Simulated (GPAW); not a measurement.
# InP (F-43m) in GPAW: a series of runs

Aim: see how the results for InP move with the level of theory and the settings. Levels: GLLB-SC, SCAN, WC, mBEEF. Tasks: band structure, equation of state.

All numbers are computed with GPAW 26.7.0; they aren't measurements. Logs are shortened: lines on timing, memory, paths and dates and some standing lists are left out, and cuts for length are marked. The log counts tension as positive stress, the text compression.

**What was measured.**

A printed reference work, data compilation reports, for a bulk crystal of InP: band gap 1.4236 eV (direct) at 1.6 K; bulk modulus 71 GPa.

How close the calculation comes is told below.

## 1. Starting point

It takes space group F-43m (No. 216, cubic). The conventional cell has a = 5.861 Å, b = 5.861 Å, c = 5.861 Å, α = 90.00°, β = 90.00°, γ = 90.00°. In (site symmetry -43m) is surrounded by 4 P at 2.54 Å. P (site symmetry -43m) has 4 In at 2.54 Å as nearest neighbours.

## 2. Band structure, GLLB-SC

Input file run.py:

```python
from ase.dft.bandgap import bandgap
from ase.io import read, write
from gpaw import GPAW, PW

atoms = read('InP.xyz')

calc = GPAW(mode=PW(600),
            xc='GLLBSC',
            kpts={'size': (6, 6, 6), 'gamma': True},
            occupations={'name': 'fermi-dirac', 'width': 0.05},
            nbands=18,
            convergence={'density': 1e-05, 'energy': 1e-05},
            maxiter=150,
            txt='gpaw.txt')
atoms.calc = calc
energy = atoms.get_potential_energy()
calc.write('gs.gpw')
write('result.traj', atoms)
print('Fermi level:', round(calc.get_fermi_level(), 4), 'eV')
print(f'Gap: {bandgap(calc)[0]:.4f} eV, direct: {bandgap(calc, direct=True)[0]:.4f} eV')

path = atoms.cell.bandpath('GXWKGLUWLK,UX', npoints=80, eps=1e-4)
bs_calc = calc.fixed_density(kpts=path, symmetry='off', nbands=30,
                             convergence={'bands': 'CBM+6.0', 'eigenstates': 1e-6}, txt='bands.txt')
bs = bs_calc.band_structure()
bs.write('bs.json')
print(f'Gap on the path: {bandgap(bs_calc)[0]:.4f} eV')

homo, lumo = bs_calc.get_homo_lumo()
response = calc.hamiltonian.xc.response
dxc_pot = response.calculate_discontinuity_potential(homo, lumo)
ks_gap, dxc = bs_calc.hamiltonian.xc.response.calculate_discontinuity(dxc_pot)
print(f'Kohn-Sham gap {ks_gap:.4f} eV, discontinuity {dxc:.4f} eV, gap {ks_gap + dxc:.4f} eV')
```

Input file InP.xyz:

```xyz
2
Lattice="0.0000000000 2.9305000000 2.9305000000 2.9305000000 0.0000000000 2.9305000000 2.9305000000 2.9305000000 0.0000000000" Properties=species:S:1:pos:R:3 pbc="T T T"
In     0.0000000000      0.0000000000      0.0000000000
P      4.3957500000      4.3957500000      4.3957500000
```

Potentials or basis: the program's PAW data sets (release 1.2.1) made for this functional, pw.

On the command line:

```
OMP_NUM_THREADS=1 python run.py
```

gpaw.txt:

```text
___ ___ ___ _ _ _
 |   |   |_  | | | |
 | | | | | . | | | |
 |__ |  _|___|_____|  26.7.0
 |___|_|

Input parameters:
  convergence: {density: 1e-05,
                energy: 1e-05}
  kpts: {gamma: True,
         size: (6, 6, 6)}
  maxiter: 150
  mode: {ecut: 600.0,
         name: pw}
  nbands: 18
  occupations: {name: fermi-dirac,
                width: 0.05}
  xc: GLLBSC

System changes: positions, numbers, cell, pbc, initial_charges, initial_magmoms

Initialize ...

species:
  In:
    name:    Indium
    Z:       49.0
    valence: 13
    core:    36
    charge:  0.0  # [|e|]
    compensation charges:
      type: gauss
      rc: 0.36  # [Å]
      lmax: 2
    cutoffs:
      filter: 2.09  # [Å]
      core: 2.48  # [Å]
    projectors
    | kind |    occ | energy [eV] | rcut [Å] |
    |------|--------|-------------|----------|
    |   5s |  2.000 |      -8.515 |    1.185 |
    |   5p |  1.000 |      -2.998 |    1.244 |
    |   4d | 10.000 |     -19.723 |    1.148 |
    |    s |        |      18.697 |    1.185 |
    |    p |        |      24.213 |    1.244 |
    |    d |        |       7.489 |    1.148 |

    Using partial waves for In as LCAO basis

  P:
    name:    Phosphorus
    Z:       15.0
    valence: 5
    core:    10
    charge:  0.0  # [|e|]
    compensation charges:
      type: gauss
      rc: 0.30  # [Å]
      lmax: 2
    cutoffs:
      filter: 1.69  # [Å]
      core: 1.81  # [Å]
    projectors
    | kind |    occ | energy [eV] | rcut [Å] |
    |------|--------|-------------|----------|
    |   3s |  2.000 |     -16.108 |    0.953 |
    |   3p |  3.000 |      -7.835 |    0.953 |
    |    s |        |      11.103 |    0.953 |
    |    p |        |      19.376 |    0.953 |
    |    d |        |       0.000 |    0.953 |

    Using partial waves for P as LCAO basis

Reference energy: -169188.756046  # eV

Spin-paired calculation

Convergence criteria:
 Maximum [total energy] change in last 3 cyles: 1e-05 eV / valence electron
 Maximum integral of absolute [dens]ity change: 1e-05 electrons / valence electron
 Maximum integral of absolute [eigenst]ate change: 4e-08 eV^2 / valence electron
 Maximum number of scf [iter]ations: 150
 (Square brackets indicate name in SCF output, whereas a 'c' in
 the SCF output indicates the quantity has converged.)

Symmetries present (total): 24

  ( 1  0  0)  ( 1  0  0)  ( 1  0 -1)  ( 1  0 -1)  ( 1 -1  0)  ( 1 -1  0)
  ( 0  1  0)  ( 0  0  1)  ( 0  1 -1)  ( 0  0 -1)  ( 0 -1  1)  ( 0 -1  0)
  ( 0  0  1)  ( 0  1  0)  ( 0  0 -1)  ( 0  1 -1)  ( 0 -1  0)  ( 0 -1  1)

  ( 0  1  0)  ( 0  1  0)  ( 0  1 -1)  ( 0  1 -1)  ( 0  0  1)  ( 0  0  1)
  ( 1  0  0)  ( 0  0  1)  ( 1  0 -1)  ( 0  0 -1)  ( 1  0  0)  ( 0  1  0)
  ( 0  0  1)  ( 1  0  0)  ( 0  0 -1)  ( 1  0 -1)  ( 0  1  0)  ( 1  0  0)

  ( 0  0 -1)  ( 0  0 -1)  ( 0 -1  1)  ( 0 -1  1)  ( 0 -1  0)  ( 0 -1  0)
  ( 1  0 -1)  ( 0  1 -1)  ( 1 -1  0)  ( 0 -1  0)  ( 1 -1  0)  ( 0 -1  1)
  ( 0  1 -1)  ( 1  0 -1)  ( 0 -1  0)  ( 1 -1  0)  ( 0 -1  1)  ( 1 -1  0)

  (-1  1  0)  (-1  1  0)  (-1  0  1)  (-1  0  1)  (-1  0  0)  (-1  0  0)
  (-1  0  1)  (-1  0  0)  (-1  1  0)  (-1  0  0)  (-1  1  0)  (-1  0  1)
  (-1  0  0)  (-1  0  1)  (-1  0  0)  (-1  1  0)  (-1  0  1)  (-1  1  0)

216 k-points: 6 x 6 x 6 Monkhorst-Pack grid + [1/12,1/12,1/12]
16 k-points in the irreducible part of the Brillouin zone
       k-points in crystal coordinates                weights
   0:     0.00000000    0.00000000    0.00000000          1/216
   1:     0.16666667    0.16666667    0.00000000          6/216
   2:     0.16666667    0.16666667    0.16666667          8/216
   3:     0.33333333    0.16666667    0.16666667         12/216
   4:     0.33333333    0.33333333   -0.33333333         12/216
   5:     0.33333333    0.33333333    0.00000000          6/216
   6:     0.33333333    0.33333333    0.16666667         24/216
   7:     0.33333333    0.33333333    0.33333333          8/216
   8:     0.50000000    0.33333333   -0.33333333         24/216
   9:     0.50000000    0.33333333   -0.16666667         12/216
          ...
  15:     0.50000000    0.50000000    0.50000000          4/216

Wave functions: Plane wave expansion
  Cutoff energy: 600.000 eV
  Number of coefficients (min, max): 1668, 1694
  Pulay-stress correction: 0.000000 eV/Ang^3 (de/decut=0.000000)
  Using FFTW library
  ScaLapack parameters: grid=1x1, blocksize=None
  Wavefunction extrapolation:
    Improved wavefunction reuse through dual PAW basis

Occupation numbers: Fermi-Dirac:
  width: 0.0500  # eV

Eigensolver
   Davidson(niter=2)

Densities:
  Coarse grid: 24*24*24 grid
  Fine grid: 48*48*48 grid
  Total Charge: 0.000000

Density mixing:
  Method: separate
  Backend: msr1
  Linear mixing parameter: 0.05
  old densities: 10
  Width of damping distribution: 1.1
  Damping of long wavelength oscillations: 20

Hamiltonian:
  XC and Coulomb potentials evaluated on a 48*48*48 grid
  Using the GLLBSC Exchange-Correlation functional
  External potential:
    NoExternalPotential

XC parameters: GLLBSC functional being used consists of
  -----------------------------------------------------------------------
  | Weight | Module     | Description                                   |
  -----------------------------------------------------------------------
  |  1.000 | SCREENING  | GGA_X_PBE_SOL with 2 nearest neighbor stencil |
  |  1.000 | RESPONSE   | eps=0.0500 eV                                 |
  |  1.000 | XC         | GGA_C_PBE_SOL with 2 nearest neighbor stencil |
  -----------------------------------------------------------------------

Number of atoms: 2
Number of atomic orbitals: 13
Number of bands in calculation: 18
Number of valence electrons: 18
Bands to converge: occupied

... initialized

Initializing position-dependent things.

Density initialized from atomic densities
Creating initial wave functions:
  13 bands from LCAO basis set
  5 bands from random numbers

                     P

       In

Atomic positions and initial magnetic moments

Positions:
   0 In     0.000000    0.000000    0.000000    ( 0.0000,  0.0000,  0.0000)
   1 P      4.395750    4.395750    4.395750    ( 0.0000,  0.0000,  0.0000)

Unit cell:
           periodic     x           y           z      points  spacing
  1. axis:    yes    0.000000    2.930500    2.930500    24     0.1410
  2. axis:    yes    2.930500    0.000000    2.930500    24     0.1410
  3. axis:    yes    2.930500    2.930500    0.000000    24     0.1410

  Lengths:   4.144353   4.144353   4.144353
  Angles:   60.000000  60.000000  60.000000

Effective grid spacing dv^(1/3) = 0.1538

iter:   1   -10.826121
iter:   2   -10.236984   -1.43  -1.00
iter:   3    -9.684971   -2.09  -1.05
iter:   4    -9.455801   -2.06  -1.34
iter:   5    -9.439339   -2.26  -1.56
iter:   6    -9.351695   -2.87  -1.79
iter:   7    -9.335770   -3.98  -2.16
iter:   8    -9.337236   -3.93  -2.21
iter:   9    -9.333866   -4.78  -2.62
iter:  10    -9.332872   -5.51  -3.10
iter:  11    -9.331505   -6.84  -3.89
iter:  12    -9.331710   -7.08  -4.07
iter:  13    -9.331695   -8.52c -5.17c
iter:  14    -9.331609c  -9.00c -5.11c

Converged after 14 iterations.

Dipole moment: (2.676026, 2.676026, 2.676026) |e|*Ang

Energy contributions relative to reference atoms: (reference = -169188.756046)

Kinetic:        +30.050532
Potential:      -27.031170
External:        +0.000000
XC:             -12.519001
Entropy (-ST):   -0.000000
Local:           +0.168030
SIC:             +0.000000
--------------------------
Free energy:     -9.331609
Extrapolated:    -9.331609

GLLBSC response reference energy: 4.17623 eV (from HOMO)

Showing only first 2 kpts
 Kpt  Band  Eigenvalues  Occupancy
  0     7      4.17626    1.99998
  0     8      4.17626    1.99998
  0     9      5.26802    0.00006
  0    10      8.44398    0.00000

  1     7      3.38875    2.00000
  1     8      3.38875    2.00000
  1     9      7.05652    0.00000
  1    10      7.52699    0.00000

Fermi level: 4.74999

Gap: 1.092 eV
Transition (v -> c):
  (s=0, k=0, n=8, [0.00, 0.00, 0.00]) -> (s=0, k=0, n=9, [0.00, 0.00, 0.00])
No difference between direct/indirect transitions
Writing to gs.gpw (mode='')
```

Run time: 54 s. Hardware: 1 thread of Arm Neoverse V1, shared host; peak memory 0.27 GiB.

Results:

```
Band gap on the k mesh with the derivative discontinuity : 1.54 eV
Band gap of the Kohn-Sham levels                         : 1.09 eV
Derivative discontinuity                                 : 0.45 eV
```

Levels at the corners of the path, in eV from the valence-band top:
```
point  band 5  band 6  band 7  band 8  band 9  band 10  band 11  band 12  band 13  band 14
    Γ  -14.44  -11.41    0.00    0.00    0.00     1.09     4.27     4.27     4.27     8.80
    X  -14.41   -9.08   -5.61   -2.27   -2.27     2.03     2.41     9.47     9.84     9.84
    W  -14.43   -9.01   -5.45   -2.90   -2.82     4.48     4.53     5.84     6.33    10.50
    K  -14.43   -9.10   -5.46   -3.22   -1.89     2.57     4.56     7.69     7.70     8.58
    Γ  -14.44  -11.41    0.00    0.00    0.00     1.09     4.27     4.27     4.27     8.80
    L  -14.43   -9.73   -5.59   -0.95   -0.95     1.75     4.98     4.98     7.42     9.70
    U  -14.43   -9.10   -5.46   -3.22   -1.89     2.57     4.56     7.69     7.70     8.58
    W  -14.43   -9.01   -5.45   -2.90   -2.82     4.48     4.53     5.84     6.33    10.50
    L  -14.43   -9.73   -5.59   -0.95   -0.95     1.75     4.98     4.98     7.42     9.70
    K  -14.43   -9.10   -5.46   -3.22   -1.89     2.57     4.56     7.69     7.70     8.58
    U  -14.43   -9.10   -5.46   -3.22   -1.89     2.57     4.56     7.69     7.70     8.58
    X  -14.41   -9.08   -5.61   -2.27   -2.27     2.03     2.41     9.47     9.84     9.84
```

Caveat: the GLLB-SC gap is the Kohn-Sham gap of the path plus the derivative discontinuity; a model potential gives levels but no total energy; spin-orbit coupling is left out, which moves the levels of the heavy elements.

## 3. Equation of state, SCAN

Input file run.py:

```python
from ase.eos import EquationOfState
from ase.io import Trajectory, read
from ase.units import GPa
from gpaw import GPAW, PW

atoms = read('InP.cif')

traj = Trajectory('eos.traj', 'w')
volumes, energies = [], []
for x in [0.94, 0.96, 0.98, 1.0, 1.02, 1.04, 1.06]:
    a = atoms.copy()
    a.set_cell(atoms.cell * x**(1 / 3), scale_atoms=True)
    calc = GPAW(mode=PW(600),
                xc='MGGA_X_SCAN+MGGA_C_SCAN',
                kpts={'size': (6, 6, 6), 'gamma': True},
                occupations={'name': 'fermi-dirac', 'width': 0.05},
                nbands=18,
                convergence={'density': 1e-05, 'energy': 1e-05},
                maxiter=150,
                txt=f'eos-{x:.2f}.txt')
    a.calc = calc
    energies.append(a.get_potential_energy(force_consistent=True))
    volumes.append(a.get_volume())
    p = -a.get_stress()[:3].mean() / GPa
    calc.write(f'eos-{x:.2f}.gpw')
    traj.write(a)
    print(f'{x:.2f} {volumes[-1]:10.4f} A^3 {energies[-1]:14.6f} eV {p:9.3f} GPa', flush=True)

v0, e0, B = EquationOfState(volumes, energies, eos='birchmurnaghan').fit()
print(f'V0 = {v0:.4f} A^3, E0 = {e0:.6f} eV, B0 = {B / GPa:.2f} GPa')
```

Input file InP.cif:

```cif
data_InP
_cell_length_a 4.14435284
_cell_length_b 4.14435284
_cell_length_c 4.14435284
_cell_angle_alpha 60.00000000
_cell_angle_beta 60.00000000
_cell_angle_gamma 60.00000000
_space_group_name_H-M_alt 'P1'
_space_group_name_Hall 'P 1'
_space_group_IT_number 1
loop_
_space_group_symop_operation_xyz
'x,y,z'
loop_
_atom_site_label
_atom_site_type_symbol
_atom_site_symmetry_multiplicity
_atom_site_Wyckoff_symbol
_atom_site_fract_x
_atom_site_fract_y
_atom_site_fract_z
_atom_site_occupancy
In1 In 1 a 0.0000000000 0.0000000000 0.0000000000 1
P1 P 1 a 0.7500000000 0.7500000000 0.7500000000 1
```

Potentials or basis: GPAW PAW data sets (gpaw-data 1.2.1), pw.

On the command line:

```
OMP_NUM_THREADS=1 python run.py
```

It took 4 min on 1 thread of Arm Neoverse V1, shared host; peak memory 0.82 GiB.

Results (log left out):

| Item | Value |
| --- | --- |
| Equilibrium volume | 25.50 Å³/atom (rough: see the caveat) |
| Bulk modulus | 69 GPa (rough) |

Energy against volume, from the lowest point:
```tsv
volume (Å³/atom)	energy (meV/atom)
23.657	32.76
24.160	16.52
24.663	6.00
25.167	0.67
25.670	0.00
26.173	3.47
26.677	10.64
```

Caveat: the PAW data sets were made with another functional, which shifts forces and pressure a little.

## 4. Equation of state, WC

Edit run.py of step 3 so:

```diff
@@ -3,5 +3,7 @@
 from ase.units import GPa
-from gpaw import GPAW, PW
+from gpaw import GPAW, PW, setup_paths
 
-atoms = read('InP.cif')
+setup_paths.insert(0, '.')
+
+atoms = read('POSCAR')
 
@@ -13,3 +15,3 @@
     calc = GPAW(mode=PW(600),
-                xc='MGGA_X_SCAN+MGGA_C_SCAN',
+                xc='WC',
                 kpts={'size': (6, 6, 6), 'gamma': True},
```

Input file POSCAR:

```
InP
1.0
    0.0000000000      2.9305000000      2.9305000000
    2.9305000000      0.0000000000      2.9305000000
    2.9305000000      2.9305000000      0.0000000000
In P
1 1
Direct
    0.0000000000      0.0000000000      0.0000000000
    0.7500000000      0.7500000000      0.7500000000
```

Potentials or basis: PAW data sets generated in the run's folder for this functional, pw.

On the command line:

```
gpaw-setup -f WC In P
OMP_NUM_THREADS=1 python run.py
```

It took 71 s on 1 thread of Arm Neoverse V1, shared host; peak memory 0.23 GiB.

It converged, with:

- Equilibrium volume: 25.33 Å³/atom
- Bulk modulus: 68 GPa
- Pressure derivative of the bulk modulus: 4.7

Energy against volume, from the lowest point:
```csv
volume (Å³/atom),energy (meV/atom)
23.657,26.24
24.160,12.21
24.663,3.65
25.167,0.00
25.670,0.75
26.173,5.41
26.677,13.55
```

(Part 1 of 2 ends here.)
